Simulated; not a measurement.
## Property card for CaSb₂

These are results of an electronic-structure code, DFT PBE, scalar-relativistic, plane waves, PAW, not measurements.

Settings: cutoff 420 eV, Γ-centred mesh 8×8×4 on the computed 6-atom cell, Gaussian smearing of 0.10 eV; no spin polarisation.

The structure is relaxed at this level of theory with its symmetry kept. Whether it is the stable form of this composition wasn't checked.

Space group P2_1/m (No. 11). a = 4.670 Å, b = 4.290 Å, c = 8.883 Å, α = 90.00°, β = 104.96°, γ = 90.00°
```json
{"atom": "Ca", "site": "2e", "symmetry": "m", "x": "0.3975", "y": "0.2500", "z": "0.2910"}
{"atom": "Sb", "site": "2e", "symmetry": "m", "x": "0.7625", "y": "0.2500", "z": "0.0133"}
{"atom": "Sb", "site": "2e", "symmetry": "m", "x": "0.0597", "y": "0.2500", "z": "0.6215"}
```

(1) Formation energy from the elements' standard states (uncorrected)?

(2) Density of states at the Fermi level?

(3) Löwdin character within 0.5 eV of the Fermi level?

(4) Bader charges (e)?

Spin-orbit coupling is left out, which matters for the bands of heavy elements.

Results:

(1) -0.621 eV/atom.

(2) 1.82 states/eV per cell.

(3) Sb 5p 79 %, unprojected 13 %.

(4) Ca (2 in the cell) 1.32, Sb (2 in the cell) -0.54, Sb (2 in the cell) -0.78.

Cost: 1 run of about 3.1 core-minutes, on Arm Neoverse V2 (shared hosts).